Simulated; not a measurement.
# GdSe (database structure): how the settings move a single-point run

Aim: see which settings change the result for GdSe (database structure), by how much, and at what cost.

Method: reference: DFT PBE, plane waves, PAW, scalar-relativistic, collinear spin.

**1. Starting point**

The structure is cubic, space group Fm-3m (No. 225). Conventional cell: a = 5.752 Å, b = 5.752 Å, c = 5.752 Å, α = 90.00°, β = 90.00°, γ = 90.00°. Around Gd (site symmetry m-3m) lie 6 Se at 2.88 Å. Se (site symmetry m-3m) is surrounded by 6 Gd at 2.88 Å.

As a file:

```
Gd Se
1.0
     0.00000    5.75250    5.75250
     2.87625    0.00000    2.87625
     2.87625    2.87625    0.00000
Gd Se
2 2
Cartesian
  0.0000 0.0000 0.0000
  0.0000 2.8762 2.8762
  2.8762 2.8762 2.8762
  2.8762 5.7525 5.7525
```

**2. The reference run**

input.yaml

```yaml
crystal:
  lattice:
    - [0.0, 5.75249582, 5.75249582]
    - [2.87624791, 0.0, 2.87624791]
    - [2.87624791, 2.87624791, 0.0]
  atoms:
    - { symbol: Gd, position: [0.0, 0.0, 0.0], spin: 6.8 }
    - { symbol: Gd, position: [0.5, 0.0, 0.0], spin: -6.8 }
    - { symbol: Se, position: [0.25, 0.5, 0.5] }
    - { symbol: Se, position: [0.75, 0.5, 0.5] }
kpoints:
  mp_grid: { grid: [3, 6, 6], shift: [0, 0, 0] }
magnetization:
  spin_polarized: true
scf:
  occupations: { method: gaussian, width: 0.0541 }
hamiltonian:
  pseudopotentials: { kind: paw }
  xc: pbe
basis:
  ecutwfc: 420
output:
  forces: true
  stress: true
  eigenvalues: true
```

Started as:

```bash
dft run input.yaml --threads 1 --pin off --max-ram 2560MiB --backend cpu --events-out ev --progress --plain --runs-dir out
```

**3. Changing settings: symmetry.detect false**

input.yaml: that of step 2 with these lines changed.

```diff
@@ -10,2 +10,3 @@
     - { symbol: Se, position: [0.75, 0.5, 0.5] }
+  symmetry: { detect: false }
 kpoints:
```

**4. Changing settings: symmetry.detect false, mp_grid.grid [4, 9, 9], xc rpbe**

input.yaml: that of step 2 with these lines changed.

```diff
@@ -10,4 +10,5 @@
     - { symbol: Se, position: [0.75, 0.5, 0.5] }
+  symmetry: { detect: false }
 kpoints:
-  mp_grid: { grid: [3, 6, 6], shift: [0, 0, 0] }
+  mp_grid: { grid: [4, 9, 9], shift: [0, 0, 0] }
 magnetization:
@@ -18,3 +19,3 @@
   pseudopotentials: { kind: paw }
-  xc: pbe
+  xc: rpbe
 basis:
```

**5. Changing settings: mp_grid.shift [0.5, 0.5, 0.5]**

input.yaml: that of step 2 with these lines changed.

```diff
@@ -11,3 +11,3 @@
 kpoints:
-  mp_grid: { grid: [3, 6, 6], shift: [0, 0, 0] }
+  mp_grid: { grid: [3, 6, 6], shift: [0.5, 0.5, 0.5] }
 magnetization:
@@ -25 +25,5 @@
   eigenvalues: true
+  write_density: true
+  write_potential: true
+  elf: true
+  volumetric_format: npy
```

**Question.** What will these runs give? Wanted: for each run, ending; energy change; pressure; abs. moment; force.

The runs gave:

```
                                                      run     ending   energy change  pressure (GPa)  abs. moment (μB)  force (eV/Å)  cycles     time
                                                reference  converged               0             4.0             14.14          0.00      12     12 s
                                 1: symmetry.detect false  converged    0.0 meV/atom             4.0             14.14          0.00      13     89 s
2: symmetry.detect false, mp_grid.grid [4, 9, 9], xc rpbe  converged  not comparable             6.3             14.13          0.00      13  4.1 min
                         3: mp_grid.shift [0.5, 0.5, 0.5]  converged   +6.8 meV/atom             4.0             14.12          0.00      12     22 s
```

Times don't compare one to one where runs were asked for different outputs or read a saved state (see the inputs); cycles may leave out searches for a lower state.

Residual by cycle in the longest SCF loop of each run; runs are numbered as in the table. The quantity is the density residual dr2, in eV.

```
cycle  reference    run 1    run 2    run 3
    1       11.3     11.3     11.4     11.3
    2       4.45     4.46     4.53     4.47
    3      0.709    0.708    0.707    0.711
    4     0.0395   0.0395   0.0394   0.0383
    5     0.0197   0.0193   0.0191   0.0193
    6    0.00533  0.00546  0.00541   0.0061
    8     2.5e-5   2.4e-4   3.9e-5   3.6e-5
    9     1.4e-6   2.1e-5   2.1e-5   2.1e-6
   10     5.3e-8   1.9e-6   1.4e-6   1.5e-7
   11     1.2e-7   2.8e-7   3.0e-7   8.5e-9
   12     3.2e-9   5.5e-8   6.8e-8  9.8e-10
   13          -   7.5e-8   2.7e-9        -
```

What this shows: Of the converged runs whose energies compare with the reference's, «mp_grid.shift [0.5, 0.5, 0.5]» moves the energy most (+6.8 meV/atom) and «symmetry.detect false» least (0.0 meV/atom). The pressure spans 4.0 to 6.3 GPa over the reference and the converged variants.

The reference is no final answer either: its f shells have neither a U nor exact exchange and are poorly placed; its magnetic state comes from one start and may not be the lowest.

Cost: 4 timed runs behind this (inputs of 4 atoms) took 12 s to 4.1 min of wall time each, on one thread (processor not recorded). The program was a development build.
